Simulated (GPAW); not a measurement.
# BeS (F-43m) in GPAW: a series of runs, part 2 of 2

GPAW 26.7.0.

## 3. Band structure, r2SCAN

run.py reads:

```python
from ase import Atoms
from ase.dft.bandgap import bandgap
from ase.io import write
from ase.units import GPa
from gpaw import GPAW, PW

atoms = Atoms(['S', 'Be'],
              cell=[[0.0, 2.425, 2.425],
                    [2.425, 0.0, 2.425],
                    [2.425, 2.425, 0.0]],
              scaled_positions=[[0.75, 0.75, 0.75],
                                [0.0, 0.0, 0.0]],
              pbc=True)

calc = GPAW(mode=PW(800),
            xc='MGGA_X_R2SCAN+MGGA_C_R2SCAN',
            kpts={'size': (9, 9, 9), 'gamma': True},
            occupations={'name': 'fermi-dirac', 'width': 0.05},
            nbands=11,
            convergence={'density': 1e-05, 'energy': 1e-05},
            maxiter=150,
            txt='gpaw.txt')
atoms.calc = calc
energy = atoms.get_potential_energy()
forces = atoms.get_forces()
stress = atoms.get_stress()
calc.write('gs.gpw')
write('result.traj', atoms)
print(f'Energy: {energy:.6f} eV')
print('Forces (eV/A):')
print(forces.round(4))
print('Stress (GPa):', (stress / GPa).round(3))
print('Fermi level:', round(calc.get_fermi_level(), 4), 'eV')
print(f'Gap: {bandgap(calc)[0]:.4f} eV, direct: {bandgap(calc, direct=True)[0]:.4f} eV')

path = atoms.cell.bandpath('GXWKGLUWLK,UX', npoints=60, eps=1e-4)
bs_calc = calc.fixed_density(kpts=path, symmetry='off', nbands=19,
                             convergence={'bands': 'CBM+6.0', 'eigenstates': 1e-6}, txt='bands.txt')
bs = bs_calc.band_structure()
bs.write('bs.json')
print(f'Gap on the path: {bandgap(bs_calc)[0]:.4f} eV')
```

Potentials or basis: GPAW PAW data sets (gpaw-data 1.2.1), pw.

Started as:

```
> OMP_NUM_THREADS=1 python run.py
```

gpaw.txt:

```text
__  _  _
 | _ |_)|_||  |
 |__||  | ||/\| - 26.7.0

Input parameters:
  mode=PW(ecut=800.0),
  convergence={'density': 1e-05, 'energy': 1e-05},
  kpts=MonkhorstPack(size=(9, 9, 9), gamma=True),
  maxiter=150,
  nbands=11,
  occupations=Occupations(name='fermi-dirac', width=0.05),
  xc=XC(name='MGGA_X_R2SCAN+MGGA_C_R2SCAN')

Diagonalizing LCAO Hamiltonian
Converting LCAO to pw mode

                   S

       Be

Atoms  # Å, Bohr magnetons
|   | symbol |        x |        y |        z |    initial magnetic moments |
|---|--------|----------|----------|----------|-----------------------------|
| 0 |      S | 3.637500 | 3.637500 | 3.637500 | ( 0.0000,  0.0000,  0.0000) |
| 1 |     Be | 0.000000 | 0.000000 | 0.000000 | ( 0.0000,  0.0000,  0.0000) |

Unit cell  # Å
| periodic |        x |        y |        z |  lengths |    angles |
|----------|----------|----------|----------|----------|-----------|
|      yes | 0.000000 | 2.425000 | 2.425000 | 3.429468 | 60.000000 |
|      yes | 2.425000 | 0.000000 | 2.425000 | 3.429468 | 60.000000 |
|      yes | 2.425000 | 2.425000 | 0.000000 | 3.429468 | 60.000000 |

Number of symmetries: 24
Symmetry operations  # r_c * U_cc + t_c -> r_c
|    | kind |            matrix            |
|----|------|------------------------------|
|  0 |  E   |  1, 0, 0,  0, 1, 0,  0, 0, 1 |
|  1 |  σ   |  1, 0, 0,  0, 0, 1,  0, 1, 0 |
|  2 |  σ   |  1, 0,-1,  0, 1,-1,  0, 0,-1 |
|  3 |  C3  |  1, 0,-1,  0, 0,-1,  0, 1,-1 |
|  4 |  C3  |  1,-1, 0,  0,-1, 1,  0,-1, 0 |
|  5 |  σ   |  1,-1, 0,  0,-1, 0,  0,-1, 1 |
|  6 |  σ   |  0, 1, 0,  1, 0, 0,  0, 0, 1 |
|  7 |  C3  |  0, 1, 0,  0, 0, 1,  1, 0, 0 |
|  8 |  C2  |  0, 1,-1,  1, 0,-1,  0, 0,-1 |
|  9 |  S4  |  0, 1,-1,  0, 0,-1,  1, 0,-1 |
| 10 |  C3  |  0, 0, 1,  1, 0, 0,  0, 1, 0 |
| 11 |  σ   |  0, 0, 1,  0, 1, 0,  1, 0, 0 |
| 12 |  S4  |  0, 0,-1,  1, 0,-1,  0, 1,-1 |
| 13 |  C3  |  0, 0,-1,  0, 1,-1,  1, 0,-1 |
| 14 |  S4  |  0,-1, 1,  1,-1, 0,  0,-1, 0 |
| 15 |  C2  |  0,-1, 1,  0,-1, 0,  1,-1, 0 |
| 16 |  C3  |  0,-1, 0,  1,-1, 0,  0,-1, 1 |
| 17 |  S4  |  0,-1, 0,  0,-1, 1,  1,-1, 0 |
| 18 |  S4  | -1, 1, 0, -1, 0, 1, -1, 0, 0 |
| 19 |  C3  | -1, 1, 0, -1, 0, 0, -1, 0, 1 |
| 20 |  C3  | -1, 0, 1, -1, 1, 0, -1, 0, 0 |
| 21 |  S4  | -1, 0, 1, -1, 0, 0, -1, 1, 0 |
| 22 |  σ   | -1, 0, 0, -1, 1, 0, -1, 0, 1 |
| 23 |  C2  | -1, 0, 0, -1, 0, 1, -1, 1, 0 |

BZ-sampling:
  Number of BZ points: 729
  Number of IBZ points: 35

  Monkhorst-Pack size: [9, 9, 9]
  Monkhorst-Pack shift: [0, 0, 0]

K-points  # in reciprocal-cell coordinates
|     |                                coordinates |     weight |
|-----|--------------------------------------------|------------|
|   0 | (  0.00000000,   0.00000000,   0.00000000) | 0.00137174 |
|   1 | (  0.11111111,   0.11111111,   0.00000000) | 0.00823045 |
|   2 | (  0.11111111,   0.11111111,   0.11111111) | 0.01097394 |
|   3 | (  0.22222222,   0.11111111,   0.11111111) | 0.01646091 |
|   4 | (  0.22222222,   0.22222222,   0.00000000) | 0.00823045 |
|   5 | (  0.22222222,   0.22222222,   0.11111111) | 0.03292181 |
|   6 | (  0.22222222,   0.22222222,   0.22222222) | 0.01097394 |
|   7 | (  0.33333333,   0.22222222,   0.11111111) | 0.03292181 |
|   8 | (  0.33333333,   0.22222222,   0.22222222) | 0.03292181 |
|   9 | (  0.33333333,   0.33333333,  -0.33333333) | 0.01646091 |
| ... |                                            |            |
|  34 | (  0.44444444,   0.44444444,   0.44444444) | 0.01097394 |

Plane wave coefficients: 1484
Cutoff: 800.0 eV

Spin-components: 1 (collinear spins)
Bands:           11
Projectors:      8
Spin-degeneracy: 2
Datatype:        complex128

Parallelization:
  kpt:    1
  domain: 1
  band:   1

Density:
  Valence electrons: 8.0
  Components: 1
  Grid points: [24 24 24]
  Charge: 0.0  # |e|

Potential:
  Grid points: [24 24 24]

species:
  S:
    name:    Sulfur
    Z:       16.0
    valence: 6
    core:    10
    charge:  0.0  # [|e|]
    compensation charges:
      type: gauss
      rc: 0.24  # [Å]
      lmax: 2
    cutoffs:
      filter: 1.77  # [Å]
      core: 1.66  # [Å]
    projectors
    | kind |    occ | energy [eV] | rcut [Å] |
    |------|--------|-------------|----------|
    |   3s |  2.000 |     -17.254 |    0.974 |
    |   3p |  4.000 |      -7.008 |    0.979 |
    |    s |        |       9.957 |    0.974 |
    |    p |        |      20.203 |    0.979 |
    |    d |        |       0.000 |    0.900 |

    Using partial waves for S as LCAO basis

  Be:
    name:    Beryllium
    Z:       4.0
    valence: 2
    core:    2
    charge:  0.0  # [|e|]
    compensation charges:
      type: gauss
      rc: 0.25  # [Å]
      lmax: 2
    cutoffs:
      filter: 1.42  # [Å]
      core: 1.77  # [Å]
    projectors
    | kind |    occ | energy [eV] | rcut [Å] |
    |------|--------|-------------|----------|
    |   2s |  2.000 |      -5.610 |    0.794 |
    |   2p |  0.000 |      -2.018 |    0.794 |
    |    s |        |      21.602 |    0.794 |

    Using partial waves for Be as LCAO basis

Reference energy: -11255.804871  # eV

eigensolver:
  PPCG
  Converge bands: occupied
  niter=2

density mixing:
  MSR1-Mixer
  Pratt-step length: 0.05
  Maximum mixing coefficient: 0.75
  Old densities: 10
  SVD Regularization: 0.005
  Good broyden scale: 1.0
  Trust region scale: 1.0
  Backstep threshold: 4.0
  History deletion threshold: 6.0
  Fourier metric: weight=20.0, sigma=0.015

occupation numbers:
  Fermi-Dirac:
    width: 0.0500  # eV

poisson solver:
  ecut: 6400.0  # eV

xc functional:
  name: MGGA_X_R2SCAN+MGGA_C_R2SCAN with 2 nearest neighbor stencil

convergence criteria:
- Maximum integral of absolute [dens]ity change: 1e-05 electrons / valence electron
- Maximum [total energy] change in last 3 cyles: 1e-05 eV / valence electron
- Maximum integral of absolute [eigenst]ate change: 4e-08 eV^2 / valence electron
maximum number of iterations: 150

SCF iterations
|iter     | |      energy | eigst |  dens |
|---------|-|-------------|-------|-------|
|iter:   1| |  -16.391559 | -0.01 |       |
|iter:   2| |  -14.531430 | -1.89 | -0.95 |
|iter:   3| |  -14.649085 | -1.42 | -0.96 |
|iter:   4| |  -14.543104 | -2.04 | -1.21 |
|iter:   5| |  -14.548269 | -3.15 | -1.72 |
|iter:   6| |  -14.548595 | -4.47 | -2.35 |
|iter:   7| |  -14.548586 | -5.52 | -3.08 |
|iter:   8| |  -14.548587c| -7.11 | -3.99 |
|iter:   9| |  -14.548587c| -8.34c| -4.60 |
|iter:  10| |  -14.548587c| -9.08c| -5.62c|

Converged in 10 steps
Energy contributions relative to reference atoms: (reference = -11255.804871)

Energy contributions:
  Kinetic:           8.391552
  Coulomb:          -7.386266
  Zero:             -0.095565
  External:          0.000000
  Xc:              -15.458308
  Entropy:          -0.000000
  Spinorbit:         0.000000
  ----------------------------
  Free energy:     -14.548587
  Extrapolated:    -14.548587

dipole moment: (-1.729402, -1.729402, -1.729402)  # |e|*Ang

Fermi level: 5.915
Eigenvalues  # (at kpt = [0.000, 0.000, 0.000])
| band index |      eig [eV] | occ [0-2] |
|------------|---------------|-----------|
|          0 |        -9.837 |     2.000 |
|          1 |         4.478 |     2.000 |
|          2 |         4.478 |     2.000 |
|          3 |         4.478 |     2.000 |
|          4 |        10.696 |     0.000 |
|          5 |        10.696 |     0.000 |
|          6 |        10.696 |     0.000 |
|          7 |        11.142 |     0.000 |
|          8 |        17.754 |     0.000 |
|          9 |        17.754 |     0.000 |
|         10 |        20.403 |     0.000 |

Gap: 3.662 eV
Transition (v -> c):
  (s=0, k=0, n=3, [0.00, 0.00, 0.00]) -> (s=0, k=30, n=4, [0.44, 0.44, 0.00])
Direct/indirect transitions are different
Direct gap: 6.219 eV
Transition at: (s=0, k=0, n=3, [0.00, 0.00, 0.00])

Forces  # eV/Ang
|       x |        y |        z |
|---------|----------|----------|
| 0.00000 | -0.00000 | -0.00000 |  # S    0
| 0.00000 | -0.00000 |  0.00000 |  # Be   1

Stress tensor  # eV/Ang^3
|         x |         y |         z |
|-----------|-----------|-----------|
| -0.012296 | -0.000000 | -0.000000 |
| -0.000000 | -0.012296 | -0.000000 |
| -0.000000 | -0.000000 | -0.012296 |

# Writing to gs.gpw (mode='')
```

Hardware: 1 thread of Arm Neoverse V1, shared host.

What came out:

| Quantity | Value |
| --- | --- |
| Free energy | -14.5486 eV |
| Pressure | 2.0 GPa |
| Band gap on the k mesh | 3.66 eV, indirect (least direct gap 6.22 eV) |
| Band gap along the path | 3.56 eV, indirect (least direct gap 6.22 eV) |

Levels at the corners of the path, in eV from the valence-band top:
```tsv
point	band 1	band 2	band 3	band 4	band 5	band 6	band 7	band 8
Γ	-14.32	0.00	0.00	0.00	6.22	6.22	6.22	6.66
X	-12.06	-5.20	-2.72	-2.72	3.56	5.36	13.78	13.78
W	-12.00	-4.41	-3.98	-3.41	6.96	8.68	9.23	9.48
K	-12.07	-4.72	-4.21	-2.26	4.84	8.06	11.35	12.18
Γ	-14.32	0.00	0.00	0.00	6.22	6.22	6.22	6.66
L	-12.63	-5.97	-1.06	-1.06	6.07	7.10	7.10	12.06
U	-12.07	-4.72	-4.21	-2.26	4.84	8.06	11.35	12.18
W	-12.00	-4.41	-3.98	-3.41	6.96	8.68	9.23	9.48
L	-12.63	-5.97	-1.06	-1.06	6.07	7.10	7.10	12.06
K	-12.07	-4.72	-4.21	-2.26	4.84	8.06	11.35	12.18
U	-12.07	-4.72	-4.21	-2.26	4.84	8.06	11.35	12.18
X	-12.06	-5.20	-2.72	-2.72	3.56	5.36	13.78	13.78
```

Caveat: the PAW data sets were made with another functional, which shifts forces and pressure a little; the mesh misses the band edges, which the band path finds closer together.

## 4. Equation of state, r2SCAN

run.py reads:

```python
from ase import Atoms
from ase.eos import EquationOfState
from ase.io import Trajectory
from ase.units import GPa
from gpaw import GPAW, PW

atoms = Atoms(['S', 'Be'],
              cell=[[0.0, 2.425, 2.425],
                    [2.425, 0.0, 2.425],
                    [2.425, 2.425, 0.0]],
              scaled_positions=[[0.75, 0.75, 0.75],
                                [0.0, 0.0, 0.0]],
              pbc=True)

traj = Trajectory('eos.traj', 'w')
volumes, energies = [], []
for x in [0.94, 0.96, 0.98, 1.0, 1.02, 1.04, 1.06]:
    a = atoms.copy()
    a.set_cell(atoms.cell * x**(1 / 3), scale_atoms=True)
    calc = GPAW(mode=PW(800),
                xc='MGGA_X_R2SCAN+MGGA_C_R2SCAN',
                kpts={'size': (9, 9, 9), 'gamma': True},
                occupations={'name': 'fermi-dirac', 'width': 0.05},
                nbands=11,
                convergence={'density': 1e-05, 'energy': 1e-05},
                maxiter=150,
                txt=f'eos-{x:.2f}.txt')
    a.calc = calc
    energies.append(a.get_potential_energy(force_consistent=True))
    volumes.append(a.get_volume())
    p = -a.get_stress()[:3].mean() / GPa
    calc.write(f'eos-{x:.2f}.gpw')
    traj.write(a)
    print(f'{x:.2f} {volumes[-1]:10.4f} A^3 {energies[-1]:14.6f} eV {p:9.3f} GPa', flush=True)

v0, e0, B = EquationOfState(volumes, energies, eos='birchmurnaghan').fit()
print(f'V0 = {v0:.4f} A^3, E0 = {e0:.6f} eV, B0 = {B / GPa:.2f} GPa')
```

Started as:

```
> OMP_NUM_THREADS=1 python run.py
```

Hardware: 1 thread of Arm Neoverse V1, shared host.

Results (log left out):

* Equilibrium volume: 14.55 Å³/atom (rough: see the caveat)
* Bulk modulus: 98 GPa (rough)

Energy against volume, from the lowest point:
```csv
volume (Å³/atom),energy (meV/atom)
13.405,31.20
13.690,16.98
13.975,7.30
14.261,1.77
14.546,0.00
14.831,1.67
15.116,6.48
```

Caveat: the PAW data sets were made with another functional, which shifts forces and pressure a little.

## 5. Single point, TB-mBJ

run.py reads:

```python
from ase import Atoms
from ase.dft.bandgap import bandgap
from ase.io import write
from gpaw import GPAW, PW

atoms = Atoms(['S', 'Be'],
              cell=[[0.0, 2.425, 2.425],
                    [2.425, 0.0, 2.425],
                    [2.425, 2.425, 0.0]],
              scaled_positions=[[0.75, 0.75, 0.75],
                                [0.0, 0.0, 0.0]],
              pbc=True)

calc = GPAW(mode=PW(800),
            xc='TB09',
            kpts={'size': (10, 10, 10), 'gamma': True},
            occupations={'name': 'fermi-dirac', 'width': 0.05},
            nbands=11,
            convergence={'density': 1e-05, 'energy': 1e-05},
            eigensolver='cg',
            maxiter=150,
            txt='gpaw.txt')
atoms.calc = calc
energy = atoms.get_potential_energy()
calc.write('gs.gpw')
write('result.traj', atoms)
print('Fermi level:', round(calc.get_fermi_level(), 4), 'eV')
print(f'Gap: {bandgap(calc)[0]:.4f} eV, direct: {bandgap(calc, direct=True)[0]:.4f} eV')
```

Potentials or basis: GPAW PAW data sets for LDA (gpaw-data 1.2.1), pw.

Started as:

```
> OMP_NUM_THREADS=1 python run.py
```

On 1 thread of Arm Neoverse V1, shared host.

Results (log left out):

```
Band gap on the k mesh : 4.15 eV, indirect (least direct gap 6.53 eV)
```

Levels at points of the mesh, in eV from the valence-band top:
```tsv
k point	band 1	band 2	band 3	band 4	band 5	band 6	band 7
(0.00, 0.00, 0.00)	-13.58	0.00	0.00	0.00	6.53	6.53	6.53
(0.50, 0.50, 0.00)	-11.49	-4.81	-2.45	-2.45	4.15	5.58	13.95
(0.50, 0.50, 0.50)	-12.02	-5.46	-0.96	-0.96	6.31	7.36	7.36
```

Caveat: a model potential gives levels but no total energy; the PAW data sets were made with another functional, which shifts forces and pressure a little.

## 6. The runs side by side

```tsv
task	level	potentials or basis	k mesh	cutoff (eV)	smearing	response ecut	response k mesh	response bands	kernels	coarser k mesh	gap on the mesh (eV)
dielectric tensor	PBE	GPAW PAW data sets (gpaw-data 1.2.1), pw	8 × 8 × 8	600	fermi-dirac 0.001 eV	80 eV	24 × 24 × 24	24	["RPA", "ALDA_X", "ALDA"]	17 × 17 × 17	3.10
band structure	r2SCAN	GPAW PAW data sets (gpaw-data 1.2.1), pw	9 × 9 × 9	800	fermi-dirac 0.05 eV	-	-	-	-	-	3.66
equation of state	r2SCAN	GPAW PAW data sets (gpaw-data 1.2.1), pw	9 × 9 × 9	800	fermi-dirac 0.05 eV	-	-	-	-	-	-
single point	TB-mBJ	GPAW PAW data sets for LDA (gpaw-data 1.2.1), pw	10 × 10 × 10	800	fermi-dirac 0.05 eV	-	-	-	-	-	4.15
```

Alike in all rows: no spin polarisation; cell as given.

Caveats: the PAW data sets were made with another functional, which shifts forces and pressure a little (some runs); the long-wavelength limit can be off by a per cent or two (some runs); the mesh misses the band edges, which the band path finds closer together (some runs); a model potential gives levels but no total energy (some runs).

Absolute energies hang on the potentials; compare differences alone.
